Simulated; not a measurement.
# YS (Fm-3m): equation of state

Aim: energy against volume of YS in PBE, for its equilibrium volume and stiffness.

All numbers are computed with an electronic-structure code; they aren't measurements. Logs are shortened: lines on timing, memory, paths and dates and some standing lists are left out, and cuts for length are marked.

### 1 The crystal as given

Symmetry: Fm-3m, No. 225, cubic system. Conventional cell: a = 5.487 Å, b = 5.487 Å, c = 5.487 Å, α = 90.00°, β = 90.00°, γ = 90.00°. Around Y (site symmetry m-3m) lie 6 S at 2.74 Å. S (site symmetry m-3m) is surrounded by 6 Y at 2.74 Å.

### 2 Single point, PBE, 19.41 Å³/atom (volume scaled by 0.94)

input.yaml

```yaml
crystal:
  lattice:
    - [0.0, 2.6876414272, 2.6876414272]
    - [2.6876414272, 0.0, 2.6876414272]
    - [2.6876414272, 2.6876414272, 0.0]
  atoms:
    - { symbol: "Y", position: [0.5, 0.5, 0.5] }
    - { symbol: S, position: [0.0, 0.0, 0.0] }
hamiltonian:
  xc: pbe
  pseudopotentials: { kind: paw }
kpoints:
  mp_grid: { grid: [8, 8, 8] }
scf:
  occupations: { method: fermi_dirac, width: 0.05 }
output:
  forces: true
  stress: true
  eigenvalues: true
```

Potentials or basis: built-in PAW.

Started as:

```console
$ dft run input.yaml --threads 2 --pin off --max-ram 5120MiB --backend cpu --events-out ev --progress --plain --runs-dir out
```

Standard output:

```text
Warning: RAYON_NUM_THREADS=2 ignored (pool sized by the plan → 2); use --threads N
Engine: dft, aarch64-unknown-linux-gnu
Pseudopotentials: kind: paw
Pseudopotential: Y, paw, valence charge 11, recommended cutoff 420 eV (normal), Y.paw
Pseudopotential: S, paw, valence charge 6, recommended cutoff 420 eV (normal), S.paw
Functional definition: PBE
  parameter kappa = 0.804
  parameter beta = 0.06672455060314922
  exchange = pbe_x(kappa = kappa, mu = beta*pi^2/3)
  correlation = pbe_c(beta = beta)
Crystal: 2 atoms, lattice volume = 38.828 Å³
Basis set: ecut = 420 eV, 749 PW (Γ), exchange–correlation on 54×54×54 points (8 copies of the dense FFT grid, shifted against one another)
Bands: 13, of which v1, the nominal top of the filled ones, is band 9 counted from 1 (8 counted from 0)
Symmetry: 48 space group operations
Space group: Fm-3m (ITA 225), of the structure as read, at distance tolerance 3.4e-5 Å
k-points: 29 of 512
Non-local potential: Y, projectors of the file, l = 0: 3, l = 1: 2, l = 2: 2, l = 3: 1
Non-local potential: S, projectors of the file, l = 0: 2, l = 1: 2, l = 2: 2
PAW form: soft (Blöchl's): semilocal exchange-correlation on the pseudo side does not see the compensation charge
PAW one-centre angular grid: Y, 590 points (default); XC on 64 Gauss nodes
PAW one-centre angular grid: S, 110 points (default); XC on 64 Gauss nodes
Initial density: superposition of atomic densities (neutral atoms: chi_scale 0, normalization atom), corrected by the library's trained network
Initial wavefunctions: pseudopotential atomic-orbital guess
Functional: x = pbe(κ = 0.804, μ = 0.2195149727645171), c = pbe(β = 0.06672455060314922)
SCF iter   1: F=—  HF=-4754.690783 eV  |F-HF|=—  |Δ(HF+E_count)|=         —  Δρ=9.63e-4  dr2=3.41e-4  ethr=1.77e-3  ⟨swp⟩=5.8  Hψ=2127  notcnv=0
preconditioner: auto → Kerker (q_TF=auto, 2.377 Å⁻¹)  [metal: Δε(μ)=0.034 eV  Ē_g=9.705 eV  σ=0.050 eV  W_gap=0.16  n_scr=14 (ndim 8)  ℏωp=17.9 eV  f_vac=0.000  D(μ)=1.11/eV (n_scr^D=8)]
SCF iter   2: F=—  HF=-4754.688983 eV  |F-HF|=—  |Δ(HF+E_count)|=   1.80e-3  Δρ=3.58e-4  dr2=2.15e-5  ethr=2.01e-6  ⟨swp⟩=2.1  Hψ=838  notcnv=0
SCF iter   3: F=—  HF=-4754.689029 eV  |F-HF|=—  |Δ(HF+E_count)|=   4.67e-5  Δρ=1.93e-4  dr2=5.96e-6  ethr=1.27e-7  ⟨swp⟩=2.2  Hψ=621  notcnv=0
SCF iter   4: F=—  HF=-4754.689063 eV  |F-HF|=—  |Δ(HF+E_count)|=   3.42e-5  Δρ=2.67e-5  dr2=2.18e-7  ethr=3.51e-8  ⟨swp⟩=2.0  Hψ=625  notcnv=0
iter 5 did not close the SCF: its close was put off for the readings that it lacked (scf_convergence_deferred on its scf_iter line)
SCF iter   5: F=-4754.689064 eV  HF=-4754.689064 eV  |F-HF|=4.33e-9  |Δ(HF+E_count)|=   1.89e-7  Δρ=4.91e-6  dr2=9.08e-9  ethr=1.28e-9  ⟨swp⟩=2.3  Hψ=543  notcnv=0
SCF iter   6: F=-4754.689064 eV  HF=-4754.689064 eV  |F-HF|=3.82e-11  |Δ(HF+E_count)|=   4.64e-9  Δρ=1.19e-6  dr2=6.25e-10  ethr=5.34e-11  ⟨swp⟩=2.2  Hψ=1172  notcnv=0
SCF 1 converged in 6 iterations: F = -4754.689064 eV  dr2 = 6.25e-10
SCF converged after 6 iterations
Free energy (F): -4754.689064 eV
Harris-Foulkes:  -4754.689064 eV  (|F-HF|=3.82e-11)
Internal energy: -4754.679853 eV  (E = F + TS)
E sigma→0 (E₀):  -4754.684458 eV
Entropy (-TS):   -0.009211 eV (-4.605 meV/atom)
Fermi energy:    13.297666 eV
--- Per-component energies (eV) ---
  E_band       = -61.384261
  E_kinetic    = 420.319501
  E_local      = -582.268393  (includes V_loc(G=0)·N_el)
  E_nonlocal   = 78.075411
  E_hartree    = 186.511539
  E_xc         = -274.550262
  E_vxc        = -292.125743  (∫ρ·V_xc dr)
  E_paw        = -3425.943482  (= ΣΔE_a)
  E_vpaw       = -58.408374  (= ΣTr[D̂ρ^β])
  E_aug_tail   = 0.000005  (compensation charges beyond the density's cutoff)
  E_ewald      = -1156.824170
  E_smearing   = -0.009211  (= −TS)
  E_closure    = -0.000000  (closes the sum)
  Σ components = -4754.689064   (vs F -4754.689064, Δ=0.00e0)
--- Forces (eV/Å), atoms counted from 1 ---
  atom   1  Y      0.00000000    -0.00000000     0.00000000
  atom   2  S     -0.00000000     0.00000000    -0.00000000
  max |Σ_I F_I| component: 2.38e-29 eV/Å
--- Stress (GPa, compression-positive) ---
        9.706925       0.000000       0.000000
        0.000000       9.706925      -0.000000
       -0.000000      -0.000000       9.706925
  P = ⅓ Tr σ = 9.7069 GPa (97.069 kbar)
--- Band table (eV; the first three rows and the last of 29) ---
  k-point 0: bands = ["-29.8478", "-9.7922", "-9.7922", "-9.7922", "-2.0286", "9.8903", "9.8903", "9.8903", "13.0737", "13.0737", "13.0737", "13.9709", "13.9709"]
  k-point 1: bands = ["-29.8419", "-9.8834", "-9.7981", "-9.7981", "-1.8235", "9.0426", "9.4175", "9.4175", "13.2674", "13.4044", "13.4044", "14.7446", "14.7446"]
  k-point 2: bands = ["-29.8276", "-10.0916", "-9.8122", "-9.8122", "-1.3113", "7.5828", "8.6297", "8.6297", "13.6575", "14.2583", "14.2583", "16.5007", "16.5007"]
  k-point 28: bands = ["-29.7946", "-10.0752", "-10.0752", "-9.9955", "-1.0310", "7.6915", "8.0253", "8.0253", "14.2053", "14.2053", "16.3619", "17.0805", "17.4745"]
```

Wall time 0.55 s (2 threads of Arm Neoverse V2, shared host); peak memory 0.29 GiB.

Results:

- Free energy: -4754.6891 eV
- Pressure: 9.7 GPa
- Band gap on the k mesh: none (metal or under the smearing width)

### 3 Single point, PBE, 19.83 Å³/atom (volume scaled by 0.96)

Edit input.yaml of step 2 so:

```diff
@@ -2,5 +2,5 @@
   lattice:
-    - [0.0, 2.6876414272, 2.6876414272]
-    - [2.6876414272, 0.0, 2.6876414272]
-    - [2.6876414272, 2.6876414272, 0.0]
+    - [0.0, 2.7065691031, 2.7065691031]
+    - [2.7065691031, 0.0, 2.7065691031]
+    - [2.7065691031, 2.7065691031, 0.0]
   atoms:
```

Potentials or basis: built-in PAW.

Started as:

```console
$ dft run input.yaml --threads 2 --pin off --max-ram 5120MiB --backend cpu --events-out ev --progress --plain --runs-dir out
```

It took 0.55 s on 2 threads of Arm Neoverse V2, shared host; peak memory 0.28 GiB.

The run converged. Its results:

```yaml
Free_energy: -4754.7320 eV
Pressure: 7.0 GPa
Band_gap_on_the_k_mesh: none (metal or under the smearing width)
```

### 4 Single point, PBE, 20.24 Å³/atom (volume scaled by 0.98)

Edit input.yaml of step 3 so:

```diff
@@ -2,5 +2,5 @@
   lattice:
-    - [0.0, 2.7065691031, 2.7065691031]
-    - [2.7065691031, 0.0, 2.7065691031]
-    - [2.7065691031, 2.7065691031, 0.0]
+    - [0.0, 2.7252356868, 2.7252356868]
+    - [2.7252356868, 0.0, 2.7252356868]
+    - [2.7252356868, 2.7252356868, 0.0]
   atoms:
@@ -19 +19,5 @@
   eigenvalues: true
+  write_density: true
+  write_potential: true
+  elf: true
+  volumetric_format: npy
```

Started as:

```console
$ dft run input.yaml --threads 2 --pin off --max-ram 5120MiB --backend cpu --events-out ev --progress --plain --runs-dir out
```

Run time: 0.68 s. Hardware: 2 threads of Arm Neoverse V2, shared host; peak memory 0.29 GiB.

Results (log left out):

* Free energy: -4754.7617 eV
* Pressure: 4.6 GPa
* Band gap on the k mesh: none (metal or under the smearing width)

### 5 Single point, PBE, 20.65 Å³/atom

input.yaml

```yaml
crystal:
  lattice:
    - [0.0, 2.74365, 2.74365]
    - [2.74365, 0.0, 2.74365]
    - [2.74365, 2.74365, 0.0]
  atoms:
    - { symbol: "Y", position: [0.5, 0.5, 0.5] }
    - { symbol: S, position: [0.0, 0.0, 0.0] }
hamiltonian:
  xc: pbe
  pseudopotentials: { kind: paw }
kpoints:
  mp_grid: { grid: [8, 8, 8] }
scf:
  occupations: { method: fermi_dirac, width: 0.05 }
output:
  forces: true
  stress: true
  eigenvalues: true
```

Started as:

```console
$ dft run input.yaml --threads 2 --pin off --max-ram 5120MiB --backend cpu --events-out ev --progress --plain --runs-dir out
```

It took 0.53 s on 2 threads of Arm Neoverse V2, shared host; peak memory 0.29 GiB.

Results (log left out):

| Property | Result |
| --- | --- |
| Free energy | -4754.7795 eV |
| Pressure | 2.4 GPa |
| Band gap on the k mesh | none (metal or under the smearing width) |

### 6 Single point, PBE, 21.07 Å³/atom (volume scaled by 1.02)

Edit input.yaml of step 5 so:

```diff
@@ -2,5 +2,5 @@
   lattice:
-    - [0.0, 2.74365, 2.74365]
-    - [2.74365, 0.0, 2.74365]
-    - [2.74365, 2.74365, 0.0]
+    - [0.0, 2.7618203971, 2.7618203971]
+    - [2.7618203971, 0.0, 2.7618203971]
+    - [2.7618203971, 2.7618203971, 0.0]
   atoms:
```

Potentials or basis: built-in PAW.

Started as:

```console
$ dft run input.yaml --threads 2 --pin off --max-ram 5120MiB --backend cpu --events-out ev --progress --plain --runs-dir out
```

Wall time 0.56 s (2 threads of Arm Neoverse V2, shared host); peak memory 0.29 GiB.

It converged, with:

- Free energy: -4754.7866 eV
- Pressure: 0.4 GPa
- Band gap on the k mesh: none (metal or under the smearing width)

### 7 Single point, PBE, 21.48 Å³/atom (volume scaled by 1.04)

Edit input.yaml of step 6 so:

```diff
@@ -2,5 +2,5 @@
   lattice:
-    - [0.0, 2.7618203971, 2.7618203971]
-    - [2.7618203971, 0.0, 2.7618203971]
-    - [2.7618203971, 2.7618203971, 0.0]
+    - [0.0, 2.7797547983, 2.7797547983]
+    - [2.7797547983, 0.0, 2.7797547983]
+    - [2.7797547983, 2.7797547983, 0.0]
   atoms:
```

Started as:

```console
$ dft run input.yaml --threads 2 --pin off --max-ram 5120MiB --backend cpu --events-out ev --progress --plain --runs-dir out
```

Run time: 0.64 s. Hardware: 2 threads of Arm Neoverse V2, shared host; peak memory 0.29 GiB.

The run converged. Its results:

```yaml
Free_energy: -4754.7840 eV
Pressure: -1.4 GPa
Band_gap_on_the_k_mesh: none (metal or under the smearing width)
```

### 8 Single point, PBE, 21.89 Å³/atom (volume scaled by 1.06)

Edit input.yaml of step 7 so:

```diff
@@ -2,5 +2,5 @@
   lattice:
-    - [0.0, 2.7797547983, 2.7797547983]
-    - [2.7797547983, 0.0, 2.7797547983]
-    - [2.7797547983, 2.7797547983, 0.0]
+    - [0.0, 2.7974607202, 2.7974607202]
+    - [2.7974607202, 0.0, 2.7974607202]
+    - [2.7974607202, 2.7974607202, 0.0]
   atoms:
@@ -19 +19,5 @@
   eigenvalues: true
+  write_density: true
+  write_potential: true
+  elf: true
+  volumetric_format: npy
```

Started as:

```console
$ dft run input.yaml --threads 2 --pin off --max-ram 5120MiB --backend cpu --events-out ev --progress --plain --runs-dir out
```

Wall time 0.8 s (2 threads of Arm Neoverse V2, shared host); peak memory 0.29 GiB.

Results (log left out):

```yaml
Free_energy: -4754.7727 eV
Pressure: -3.0 GPa
Band_gap_on_the_k_mesh: none (metal or under the smearing width)
```

### 9 Equation of state, PBE

Potentials or basis: built-in PAW.

No new run: the results of the series are fitted here.

What came out:

```yaml
Equilibrium_volume: 21.16 Å³/atom
Bulk_modulus: 94 GPa
Pressure_derivative_of_the_bulk_modulus: 4.3
```

Energy against volume, from the lowest point:
```csv
volume (Å³/atom),energy (meV/atom)
19.414,48.75
19.827,27.28
20.240,12.42
20.653,3.53
21.066,0.00
21.479,1.30
21.892,6.96
```

PBE usually gives volumes a little too large and moduli too small. Zero-point motion and thermal expansion aren't in these numbers.
